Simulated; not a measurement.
SbPd under strain

Computed with DFT PBEsol, scalar-relativistic, plane waves, PAW. (420 eV cutoff, 12×12×10 k-mesh, Gaussian smearing of 0.10 eV, no spin polarisation)

Starting point, cell and atoms relaxed:

```
CELL_PARAMETERS angstrom
4.08788 0.00000 0.00000
-2.04394 3.54021 0.00000
0.00000 0.00000 5.57133
ATOMIC_POSITIONS crystal
Sb 0.33333 0.66667 0.25000
Sb 0.66667 0.33333 0.75000
Pd 0.00000 0.00000 0.00000
Pd 0.00000 0.00000 0.50000
```

Deformation: all cell vectors scaled alike, the atoms relaxed, all within the symmetry that the strain leaves. Energies are extrapolated to zero smearing.

Problem. Give the structure at -2.0 %.

Solution.
```
CELL_PARAMETERS angstrom
4.00612 0.00000 0.00000
-2.00306 3.46941 0.00000
0.00000 0.00000 5.45990
ATOMIC_POSITIONS crystal
Sb 0.33333 0.66667 0.25000
Sb 0.66667 0.33333 0.75000
Pd 0.00000 0.00000 0.00000
Pd 0.00000 0.00000 0.50000
```
Space group P6_3/mmc (194), 29.9 meV/atom over the relaxed crystal.

Timing: 7 of the runs behind this (PBEsol single point; inputs of 4 atoms) took 13 to 18 s of wall time each (median 15 s), on one thread of Arm Neoverse V1 or Arm Neoverse V2. The hosts were shared with other jobs. The program was a development build.
